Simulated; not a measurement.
# HgPt (P4/mmm): reference runs

Reference runs on HgPt: the cell as given and a disturbed copy.

All numbers are computed with an electronic-structure code; they aren't measurements. Logs are shortened: lines on timing, memory, paths and dates and some standing lists are left out, and cuts for length are marked.

### Step 1. The crystal as given

Symmetry: P4/mmm, No. 123, tetragonal system. Conventional cell: a = 2.971 Å, b = 2.971 Å, c = 3.825 Å, α = 90.00°, β = 90.00°, γ = 90.00°. Hg (site symmetry 4/mmm) is surrounded by 8 Pt at 2.84 Å and 4 Hg at 2.97 Å. Pt (site symmetry 4/mmm) is surrounded by 8 Hg at 2.84 Å and 4 Pt at 2.97 Å.

### Step 2. Single point, PBE

input.yaml

```yaml
crystal:
  lattice:
    - [2.971, 0.0, 0.0]
    - [0.0, 2.971, 0.0]
    - [0.0, 0.0, 3.825]
  atoms:
    - { symbol: Hg, position: [0.0, 0.0, 0.0] }
    - { symbol: Pt, position: [0.5, 0.5, 0.5] }
kpoints:
  mp_grid: { grid: [9, 9, 7] }
scf:
  occupations: { method: fermi_dirac, width: 0.05 }
hamiltonian:
  xc: pbe
  pseudopotentials: { kind: all_electron, lapw: { basis_error: 0.001 } }
output:
  forces: true
  stress: true
  eigenvalues: true
  populations: true
```

Potentials or basis: all-electron LAPW, scalar-relativistic.

Command:

```console
$ dft run input.yaml --threads 1 --pin off --max-ram 3072MiB --backend cpu --events-out ev --progress --plain --runs-dir out
```

What it wrote:

```text
Warning: RAYON_NUM_THREADS=1 ignored (pool sized by the plan → 1); use --threads N
Hg: projections on atomic orbitals take those of the free atom 1s2 2s2 2p6 3s2 3p6 3d10 4s2 4p6 4d10 4f14 5s2 5p6 5d10 6s2, of charge +0.00 (hamiltonian.pseudopotentials.projection_atoms)
Pt: projections on atomic orbitals take those of the free atom 1s2 2s2 2p6 3s2 3p6 3d10 4s2 4p6 4d10 4f14 5s2 5p6 5d9 6s1, of charge +0.00 (hamiltonian.pseudopotentials.projection_atoms)
LAPW: plane waves up to 8.206 Å⁻¹, error target 1.0e-3 eV per atom; small_component_spin mean_spin; Pt in spheres of 1.418 Å, 42 of its electrons in bands, Dirac shells []; Hg in spheres of 1.423 Å, 44 of its electrons in bands, Dirac shells [] (how accurate: hamiltonian.pseudopotentials.lapw.basis_error, Limitations)
Engine: dft, aarch64-unknown-linux-gnu
Pseudopotentials: kind: all_electron
Pseudopotential: Hg, LAPW, valence charge 44, lapw/all_electron/scalar/gaussian/Hg, Koelling and Harmon's equation, gaussian nucleus
Pseudopotential: Pt, LAPW, valence charge 42, lapw/all_electron/scalar/gaussian/Pt, Koelling and Harmon's equation, gaussian nucleus
Functional definition: PBE
  parameter kappa = 0.804
  parameter beta = 0.06672455060314922
  exchange = pbe_x(kappa = kappa, mu = beta*pi^2/3)
  correlation = pbe_c(beta = beta)
Crystal: 2 atoms, lattice volume = 33.763 Å³
Basis set: ecut = 256.5351166887972 eV, 309 PW (Γ), exchange–correlation at level 2
Bands: 52, of which v1, the nominal top of the filled ones, is band 43 counted from 1 (42 counted from 0)
Symmetry: 16 space group operations
Space group: P4/mmm (ITA 123), of the structure as read, at distance tolerance 3.2e-5 Å
k-points: 60 of 567
Non-local potential: Hg, projectors of the file, none
Non-local potential: Pt, projectors of the file, none
Initial density: superposition of atomic densities (chi_scale 0.1, normalization cell, long waves kept (reshape's long-wave potential 0.00 eV rms))
Initial wavefunctions: plane waves of lowest kinetic energy (no species holds an atomic orbital)
Functional: x = pbe(κ = 0.804, μ = 0.2195149727645171), c = pbe(β = 0.06672455060314922)
iter 1 solved again at ethr=3.80e-4 eV; its pass at ethr=1.00e-1 eV (dr2=3.27e-1 eV) is discarded
SCF iter   1: F=—  HF=-1034787.310613 eV  |F-HF|=—  |Δ(HF+E_count)|=         —  Δρ=2.49e-2  dr2=3.27e-1  ethr=3.80e-4  ⟨swp⟩=2.8  Hψ=18649  notcnv=0
preconditioner: auto → Resta (q_TF=auto, 3.188 Å⁻¹)  ε∞=4.4  [insulator: Δε(μ)=0.134 eV  Ē_g=16.190 eV  σ=0.050 eV  W_gap=0.53  n_scr=18 (ndim 8)  ℏωp=30.0 eV  f_vac=0.026  D(μ)=0.46/eV (n_scr^D=0)  ε∞_Penn≈4.4]
SCF iter   2: F=—  HF=-1034787.053729 eV  |F-HF|=—  |Δ(HF+E_count)|=   2.57e-1  Δρ=1.19e-2  dr2=9.86e-2  ethr=3.80e-4  ⟨swp⟩=2.0  Hψ=9541  notcnv=0
preconditioner: auto → LDOS  [metal: Δε(μ)=0.110 eV  Ē_g=16.512 eV  σ=0.050 eV  W_gap=0.45  n_scr=18 (ndim 8)  ℏωp=30.0 eV  f_vac=0.018  D(μ)=0.51/eV (n_scr^D=2)  β→1.0]
iter 3 solved again at ethr=4.27e-6 eV; its pass at ethr=1.15e-4 eV (dr2=3.67e-3 eV) is discarded
SCF iter   3: F=—  HF=-1034787.031898 eV  |F-HF|=—  |Δ(HF+E_count)|=   2.18e-2  Δρ=3.69e-3  dr2=3.67e-3  ethr=4.27e-6  ⟨swp⟩=2.0  Hψ=15638  notcnv=0
SCF iter   4: F=—  HF=-1034787.019438 eV  |F-HF|=—  |Δ(HF+E_count)|=         —  Δρ=8.45e-4  dr2=2.48e-4  ethr=4.27e-6  ⟨swp⟩=2.0  Hψ=9010  notcnv=0
the basis was enlarged: its passes take 101.0 KiB over the memory plan, 1 of 1 planned eigensolver slots
SCF iter   5: F=—  HF=-1034787.018970 eV  |F-HF|=—  |Δ(HF+E_count)|=   4.67e-4  Δρ=2.59e-4  dr2=1.45e-5  ethr=2.88e-7  ⟨swp⟩=2.0  Hψ=9009  notcnv=0
SCF iter   6: F=—  HF=-1034787.018960 eV  |F-HF|=—  |Δ(HF+E_count)|=   1.00e-5  Δρ=5.41e-5  dr2=6.40e-7  ethr=1.68e-8  ⟨swp⟩=2.9  Hψ=9081  notcnv=0
SCF iter   7: F=—  HF=-1034787.018958 eV  |F-HF|=—  |Δ(HF+E_count)|=   1.93e-6  Δρ=3.13e-5  dr2=2.46e-7  ethr=7.45e-10  ⟨swp⟩=3.0  Hψ=9194  notcnv=0
SCF iter   8: F=-1034787.018959 eV  HF=-1034787.018959 eV  |F-HF|=1.05e-9  |Δ(HF+E_count)|=   1.70e-7  Δρ=6.18e-6  dr2=6.26e-9  ethr=2.86e-10  ⟨swp⟩=2.7  Hψ=9076  notcnv=0
SCF 1 converged in 8 iterations: F = -1034787.018959 eV  dr2 = 6.26e-9
SCF converged after 8 iterations
Free energy (F): -1034787.018959 eV
Harris-Foulkes:  -1034787.018959 eV  (|F-HF|=1.05e-9)
Internal energy: -1034787.014290 eV  (E = F + TS)
E sigma→0 (E₀):  -1034787.016624 eV
Entropy (-TS):   -0.004669 eV (-2.334 meV/atom)
Fermi energy:    25.978586 eV
--- Per-component energies (eV) ---
  E_band       = -7712.235290
  E_kinetic    = 1179622.940917
  E_xc         = -19832.150012
  E_electrostatic = -2194577.805195  (all electrons and nuclei)
  E_smearing   = -0.004669  (= −TS)
  E_closure    = 0.000000  (closes the sum)
  E_atoms      = -1034780.890242  (free atoms, spherical and without spin; not in F)
  Σ components = -1034787.018959   (vs F -1034787.018959, Δ=0.00e0)
  Basis errors (estimates in eV, not in F): energy 2.5e-4 per atom: plane waves 2.1e-4 (1.1e-4 summed), levels above the bands 2.8e-153, relativity 6.4e-8, radial functions 3.9e-5, core shells 5.0e-8; eigenvalues (radial functions only) 1.4e-5; not estimated: angular momenta, meshes, grids; target (lapw.basis_error) 1.0e-3; muffin-tin radii Pt 1.418 Å, Hg 1.423 Å
--- Forces (eV/Å), atoms counted from 1 ---
  atom   1  Hg     0.00000000     0.00000000     0.00000000
  atom   2  Pt     0.00000000     0.00000000     0.00000000
  max |Σ_I F_I| component: 1.28e-30 eV/Å
--- Stress (GPa, compression-positive) ---
       11.941752       0.000000       0.000000
        0.000000      11.941752       0.000000
        0.000000       0.000000      12.176486
  P = ⅓ Tr σ = 12.0200 GPa (120.200 kbar)
--- Band table (eV; the first three rows and the last of 60) ---
  k-point 0: bands = ["-319.4435", "-319.4379", "-319.4302", "-319.4302", "-319.4145", "-276.6559", "-276.6559", "-276.6507", "-276.6417", "-276.6055", "-89.2025", "-71.8804", "-67.1419", "-67.1419", "-67.1384", "-67.1347", "-67.1234", "-67.1234", "-67.1175", "-40.3974", "-40.3905", "-40.3905", "-40.3871", "-40.3721", "-40.3530", "-40.3530", "-37.6421", "-37.6421", "-37.6391", "-26.1699", "-26.0818", "-26.0818", "15.3911", "17.2052", "17.3951", "18.9174", "18.9174", "19.5596", "22.1025", "22.9972", "24.8452", "24.8452", "25.1125", "27.6021", "32.8376", "34.3430", "34.3430", "40.0684", "41.8272", "43.4604", "43.4604", "43.9494"]
  k-point 1: bands = ["-319.4435", "-319.4379", "-319.4302", "-319.4302", "-319.4145", "-276.6559", "-276.6559", "-276.6507", "-276.6417", "-276.6055", "-89.2025", "-71.8804", "-67.1419", "-67.1419", "-67.1384", "-67.1347", "-67.1234", "-67.1234", "-67.1175", "-40.3974", "-40.3905", "-40.3905", "-40.3871", "-40.3721", "-40.3530", "-40.3530", "-37.6420", "-37.6420", "-37.6393", "-26.1712", "-26.0819", "-26.0819", "15.6466", "17.2492", "17.5067", "18.9555", "18.9555", "19.5747", "22.0076", "22.8030", "24.6221", "24.6221", "25.0786", "26.1781", "34.7750", "34.9431", "34.9431", "40.2875", "41.5633", "43.4532", "43.4532", "43.7829"]
  k-point 2: bands = ["-319.4435", "-319.4379", "-319.4302", "-319.4302", "-319.4145", "-276.6559", "-276.6559", "-276.6507", "-276.6417", "-276.6055", "-89.2025", "-71.8804", "-67.1419", "-67.1419", "-67.1384", "-67.1347", "-67.1234", "-67.1234", "-67.1175", "-40.3975", "-40.3905", "-40.3905", "-40.3871", "-40.3721", "-40.3530", "-40.3530", "-37.6419", "-37.6419", "-37.6397", "-26.1742", "-26.0820", "-26.0820", "16.3302", "17.3536", "17.8469", "19.0470", "19.0470", "19.6093", "21.7913", "21.9498", "24.1585", "24.1585", "24.3941", "25.0023", "36.5327", "36.5327", "38.4078", "40.8258", "40.9171", "42.2161", "42.9263", "42.9263"]
  k-point 59: bands = ["-319.4435", "-319.4379", "-319.4302", "-319.4302", "-319.4145", "-276.6559", "-276.6559", "-276.6507", "-276.6417", "-276.6055", "-89.1995", "-71.8727", "-67.1420", "-67.1420", "-67.1385", "-67.1346", "-67.1235", "-67.1235", "-67.1175", "-40.3970", "-40.3911", "-40.3911", "-40.3868", "-40.3723", "-40.3530", "-40.3530", "-37.6912", "-37.6911", "-37.6313", "-26.1855", "-26.1854", "-26.1555", "17.5615", "18.0476", "18.0893", "19.3598", "20.1267", "21.2314", "21.4700", "21.8420", "24.3405", "25.7806", "27.8569", "29.7038", "31.3144", "31.4971", "32.7066", "33.2371", "34.7343", "36.0861", "46.9360", "47.9435"]
--- Löwdin populations: 2 sites ---
  site symbol       q [e]
     0     Hg     79.1615
     1     Pt     78.3833
  spilling = 0.002881 (of n_electrons = 158.000000)
```

Wall time 27 s (1 thread of Arm Neoverse V2, shared host); peak memory 0.47 GiB.

Results:

| Quantity | Value |
| --- | --- |
| Free energy | -1034787.0190 eV |
| Pressure | 12.0 GPa |
| Band gap on the k mesh | none (metal or under the smearing width) |

Levels at points of the mesh, in eV from the Fermi level:
```csv
k point,band 40,band 41,band 42,band 43,band 44,band 45,band 46,band 47
"(0.00, 0.00, 0.00)",-2.98,-1.13,-1.13,-0.87,1.62,6.86,8.36,8.36
```

The run has no spin-orbit coupling, so splittings on Hg, Pt are missing.

### Step 3. Single point, PBE (atoms moved at random, drawn with an rms of 0.05 Å)

Changes to input.yaml since step 2:

```diff
@@ -6,4 +6,4 @@
   atoms:
-    - { symbol: Hg, position: [0.0, 0.0, 0.0] }
-    - { symbol: Pt, position: [0.5, 0.5, 0.5] }
+    - { symbol: Hg, position: [0.013103, -0.00948, 0.000451] }
+    - { symbol: Pt, position: [0.504818, 0.490355, 0.522486] }
 kpoints:
```

Potentials or basis: all-electron LAPW, scalar-relativistic.

Command:

```console
$ dft run input.yaml --threads 1 --pin off --max-ram 3072MiB --backend cpu --events-out ev --progress --plain --runs-dir out
```

What it wrote:

```text
Warning: RAYON_NUM_THREADS=1 ignored (pool sized by the plan → 1); use --threads N
Hg: projections on atomic orbitals take those of the free atom 1s2 2s2 2p6 3s2 3p6 3d10 4s2 4p6 4d10 4f14 5s2 5p6 5d10 6s2, of charge +0.00 (hamiltonian.pseudopotentials.projection_atoms)
Pt: projections on atomic orbitals take those of the free atom 1s2 2s2 2p6 3s2 3p6 3d10 4s2 4p6 4d10 4f14 5s2 5p6 5d9 6s1, of charge +0.00 (hamiltonian.pseudopotentials.projection_atoms)
LAPW: plane waves up to 8.446 Å⁻¹, error target 1.0e-3 eV per atom; small_component_spin mean_spin; Pt in spheres of 1.383 Å, 42 of its electrons in bands, Dirac shells []; Hg in spheres of 1.388 Å, 44 of its electrons in bands, Dirac shells [] (how accurate: hamiltonian.pseudopotentials.lapw.basis_error, Limitations)
[... 1 set-up line as earlier in the session ...]
[... 64 lines left out ...]
  k-point 2: bands = ["-319.4431", "-319.4373", "-319.4302", "-319.4302", "-319.4146", "-276.6546", "-276.6545", "-276.6493", "-276.6409", "-276.6050", "-89.2037", "-71.8810", "-67.1415", "-67.1415", "-67.1385", "-67.1347", "-67.1235", "-67.1235", "-67.1178", "-40.3964", "-40.3893", "-40.3893", "-40.3857", "-40.3713", "-40.3526", "-40.3526", "-37.6440", "-37.6438", "-37.6414", "-26.1746", "-26.0848", "-26.0846", "16.3190", "17.3385", "17.8405", "19.0379", "19.0383", "19.5975", "21.7951", "21.9392", "24.1565", "24.1576", "24.4317", "24.9992", "36.5285", "36.5317", "38.3751", "40.8321", "40.8481", "42.2924", "42.9336", "42.9504"]
  k-point 283: bands = ["-319.4431", "-319.4373", "-319.4302", "-319.4302", "-319.4146", "-276.6546", "-276.6545", "-276.6493", "-276.6409", "-276.6050", "-89.2020", "-71.8767", "-67.1416", "-67.1415", "-67.1385", "-67.1346", "-67.1236", "-67.1235", "-67.1177", "-40.3961", "-40.3899", "-40.3894", "-40.3855", "-40.3714", "-40.3529", "-40.3522", "-37.6972", "-37.6463", "-37.6360", "-26.1978", "-26.1611", "-26.0895", "17.7143", "17.8690", "18.5186", "18.5444", "18.9897", "20.5913", "22.0563", "22.5478", "22.8713", "24.2532", "24.5010", "26.9535", "31.9865", "34.0510", "37.8237", "38.7427", "39.8274", "40.3355", "42.9820", "43.6220"]
--- Löwdin populations: 2 sites ---
  site symbol       q [e]
     0     Hg     79.1611
     1     Pt     78.3841
  spilling = 0.002878 (of n_electrons = 158.000000)
```

It took 4.4 min on 1 thread of Arm Neoverse V2, shared host; peak memory 1.1 GiB.

What came out:

```yaml
Free_energy: -1034786.9821 eV
Pressure: 12.8 GPa
Largest_force: 0.852 eV/Å
Band_gap_on_the_k_mesh: none (metal or under the smearing width)
```

Forces in eV/Å, atoms in the order of the input:
```
Hg  -0.122 -0.002  0.843
Pt   0.122  0.002 -0.843
```

Stress tensor (GPa, compression positive):
```
12.78  0.00 -0.29
 0.00 12.82 -0.01
-0.29 -0.01 12.85
```

Levels at points of the mesh, in eV from the Fermi level:
```
           k point  band 40  band 41  band 42  band 43  band 44  band 45  band 46  band 47
(0.00, 0.00, 0.00)    -3.00    -1.15    -1.14    -0.87     1.67     6.83     8.37     8.37
```

The run has no spin-orbit coupling, so splittings on Hg, Pt are missing.
